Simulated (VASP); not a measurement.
# YbO (Fm-3m) in VASP: reference runs, part 2 of 2

VASP 6.6.1. Earlier steps stand in the parts before.

## (3) Single point, PBE, collinear spin, ferromagnetic start

Input file INCAR:

```
SYSTEM = YbO
  PREC = Accurate
  ENCUT = 520
  EDIFF = 1E-7
  ISMEAR = -1
  SIGMA = 0.05
  LREAL = .FALSE.
  LASPH = .TRUE.
  NELM = 100
  ALGO = Normal
  ISIF = 2
  LWAVE = .FALSE.
  LCHARG = .TRUE.
  ISPIN = 2
  MAGMOM = 1 0
  LORBIT = 11
  LMAXMIX = 6
  GGA = PE
  LELF = .TRUE.
  LVHAR = .TRUE.
  NBANDS = 26
```

Input file KPOINTS:

```
regular mesh
0
G
  9 9 9
  0 0 0
```

Input file POSCAR:

```
YbO
1.0
    0.0000000000      2.4300000000      2.4300000000
    2.4300000000      0.0000000000      2.4300000000
    2.4300000000      2.4300000000      0.0000000000
Yb O
1 1
Direct
    0.0000000000      0.0000000000      0.0000000000
    0.5000000000      0.5000000000      0.5000000000
```

Potentials or basis: VASP PAW PBE potentials, release 64 (Yb, O).

Started as:

```console
$ cat potpaw_PBE.64/Yb/POTCAR potpaw_PBE.64/O/POTCAR > POTCAR
$ mpirun -np 1 vasp_std > vasp.out
```

OUTCAR:

```text
SYSTEM = YbO
   PREC = Accurate
   ENCUT = 520
   EDIFF = 1E-7
   ISMEAR = -1
   LREAL = .FALSE.
   LASPH = .TRUE.
   NELM = 100
   ISIF = 2
   ISPIN = 2
   LORBIT = 11
   GGA = PE

 ion  position               nearest neighbor table
   1  0.000  0.000  0.000-   2 2.43   2 2.43   2 2.43   2 2.43   2 2.43   2 2.43
   2  0.500  0.500  0.500-   1 2.43   1 2.43   1 2.43   1 2.43   1 2.43   1 2.43

  LATTYP: Found a face centered cubic cell.
 ALAT       =     4.8600000000

  Lattice vectors:

 A1 = (   0.0000000000,   2.4300000000,   2.4300000000)
 A2 = (   2.4300000000,   0.0000000000,   2.4300000000)
 A3 = (   2.4300000000,   2.4300000000,   0.0000000000)

Analysis of symmetry for initial positions (statically):
=====================================================================
 Subroutine PRICEL returns:
 Original cell was already a primitive cell.

 Routine SETGRP: Setting up the symmetry group for a
 face centered cubic supercell.

 Subroutine GETGRP returns: Found 48 space group operations
 (whereof 48 operations were pure point group operations)
 out of a pool of 48 trial point group operations.

The static configuration has the point symmetry O_h .

Analysis of symmetry for dynamics (positions and initial velocities):
=====================================================================
 Subroutine PRICEL returns:
 Original cell was already a primitive cell.

 Routine SETGRP: Setting up the symmetry group for a
 face centered cubic supercell.

 Subroutine GETGRP returns: Found 48 space group operations
 (whereof 48 operations were pure point group operations)
 out of a pool of 48 trial point group operations.

The dynamic configuration has the point symmetry O_h .

Analysis of structural, dynamic, and magnetic symmetry:
[... 152 lines left out ...]

 Free energy of the ion-electron system (eV)
  ---------------------------------------------------
  ext. energy  EPLUGINS =         0.00000000
  ---------------------------------------------------
  free energy    TOTEN  =       -14.22442124 eV

  energy without entropy =      -14.21134525  energy(sigma->0) =      -14.21788324

 E-fermi :   4.6744     XC(G=0): -11.8193

 val. band max:        4.5969021401   @ k =   0.0000   0.0000   0.0000
 cond. band min:       4.7012290581   @ k =   0.3333   0.3333   0.0000
 fundamental gap:      0.1043269180
 Fermi energy:         4.6743549341

 spin component 1

 k-point     1 :       0.0000    0.0000    0.0000
  band No.  band energies     occupation
      1     -47.0038      1.00000
      2     -19.0954      1.00000
      3     -19.0954      1.00000
      4     -19.0954      1.00000
      5     -15.2038      1.00000
      6       0.1840      1.00000
[... 685 lines left out ...]
     25      24.5592      0.00000
     26      25.3780      0.00000

 [... further k-points ...]

 spin component 2

 k-point     1 :       0.0000    0.0000    0.0000
  band No.  band energies     occupation
      1     -47.0038      1.00000
      2     -19.0953      1.00000
      3     -19.0953      1.00000
      4     -19.0953      1.00000
      5     -15.2038      1.00000
      6       0.1840      1.00000
[... 685 lines left out ...]
     25      24.5593      0.00000
     26      25.3781      0.00000

 [... further k-points ...]

------------------------ aborting loop because EDIFF is reached ----------------------------------------

  FORCE on cell =-STRESS in cart. coord.  units (eV):
  Direction    XX          YY          ZZ          XY          YZ          ZX
  --------------------------------------------------------------------------------------
  -------------------------------------------------------------------------------------
  Total       -0.5186601     -0.5186601     -0.5186601      0.0000000      0.0000000      0.0000000
  in kB      -28.9563999    -28.9563999    -28.9563999      0.0000000      0.0000000      0.0000000
  external PRESSURE =     -28.9563999 kB  Pullay stress =       0.0000000 kB

 VOLUME and BASIS-vectors are now :
 -----------------------------------------------------------------------------
  energy-cutoff  :      520.00
  volume of cell :       28.70
      direct lattice vectors                 reciprocal lattice vectors
     0.000000000  2.430000000  2.430000000    -0.205761317  0.205761317  0.205761317
     2.430000000  0.000000000  2.430000000     0.205761317 -0.205761317  0.205761317
     2.430000000  2.430000000  0.000000000     0.205761317  0.205761317 -0.205761317

 POSITION                                       TOTAL-FORCE (eV/Angst)
 -----------------------------------------------------------------------------------
      0.00000      0.00000      0.00000         0.000000      0.000000      0.000000
      2.43000      2.43000      2.43000         0.000000      0.000000      0.000000
 -----------------------------------------------------------------------------------
    total drift:                                0.000000      0.000000      0.000000

  FREE ENERGIE OF THE ION-ELECTRON SYSTEM (eV)
  ---------------------------------------------------
  free  energy   TOTEN  =       -14.2244212365 eV

  energy  without entropy=      -14.2113452526  energy(sigma->0) =      -14.21788324

 total charge

# of ion       s       p       d       f       tot
--------------------------------------------------
    1        2.108   6.075   0.466  13.622  22.271
    2        1.551   3.428   0.000   0.000   4.979
--------------------------------------------------
tot          3.659   9.502   0.466  13.622  27.249

 magnetization (x)

# of ion       s       p       d       f       tot
--------------------------------------------------
    1        0.000   0.000   0.000  -0.000  -0.000
    2       -0.000  -0.000   0.000   0.000  -0.000
--------------------------------------------------
tot          0.000  -0.000   0.000  -0.000  -0.000
```

OSZICAR:

```text
N       E                     dE             d eps       ncg     rms          rms(c)
DAV:   1     0.179001330448E+03    0.17900E+03   -0.10432E+04  5308   0.796E+03
DAV:   2     0.856844338262E+01   -0.17043E+03   -0.15471E+03  4720   0.781E+02
[... 13 lines left out ...]
DAV:  16    -0.142244437570E+02    0.61563E-04   -0.22760E-04  5466   0.339E-01    0.366E-01
DAV:  17    -0.142244354291E+02    0.83279E-05   -0.28621E-05  6592   0.944E-02    0.437E-01
DAV:  18    -0.142244337843E+02    0.16448E-05   -0.18447E-06  6402   0.138E-02    0.420E-01
DAV:  19    -0.142244228374E+02    0.10947E-04   -0.18414E-05  6294   0.760E-02    0.165E-01
DAV:  20    -0.142244213104E+02    0.15270E-05   -0.53797E-06  6550   0.362E-02    0.294E-02
DAV:  21    -0.142244212365E+02    0.73886E-07   -0.60580E-07  4934   0.602E-03
   1 F= -.14224421E+02 E0= -.14217883E+02  d E =-.130760E-01  mag=     0.0000
```

It took 3.9 min on 1 thread of AMD EPYC 7R43 (Zen 3), shared host; peak memory 0.18 GiB.

Results:

* Free energy: -14.2244 eV
* Pressure: -2.9 GPa
* Band gap on the k mesh: none (metal or under the smearing width)
* Net moment: 0.00 μB per cell
* Valence electrons inside the program's atomic spheres: Yb 22.27; O 4.98

Caveat: spin-orbit coupling is left out, which moves the levels of the heavy elements; without U or exact exchange the f levels are misplaced, which can shift volumes. With open d or f shells a metallic result of PBE can be an artefact of self-interaction; +U or a hybrid may open a gap.
